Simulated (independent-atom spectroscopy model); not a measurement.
## Microprobe k-ratios of Sr₃GaO₄F

Material: Sr₃GaO₄F, density 5.281 g/cm³ (from a DFT-relaxed cell). Simulated microprobe data: single-scattering Monte Carlo (8000 tracks, Dirac elastic cross sections, Joy-Luo stopping), k-ratios against notional pure-element standards, absorption on the way out, no fluorescence or Coster-Kronig feeding. H to Be give no line. Absorption of lines under 1 keV comes from tables that are poor there, so their k-ratios are uncertain by tens of per cent; lines near an edge of the matrix are ill-defined too.

Beam 5 keV at normal incidence, take-off angle 52.5°.

| line | mass share (%) | k-ratio | k / mass fraction | escaping fraction | mean depth (nm) |
| --- | --- | --- | --- | --- | --- |
| Sr Lα | 63.3 | 0.557 | 0.88 | 0.96 | 45 |
| Ga Lα | 16.8 | 0.152 | 0.91 | 0.91 | 53 |
| O Kα | 15.4 | 0.155 | 1.01 | 0.71 | 58 |
| F Kα | 4.6 | 0.0456 | 1.00 | 0.77 | 56 |

Run: 0.44 s of CPU time on 1 thread of Intel(R) Xeon(R) Processor @ 2.60GHz (shared host), peak memory 0.87 GiB. The time includes the standards where they had not yet been cached.
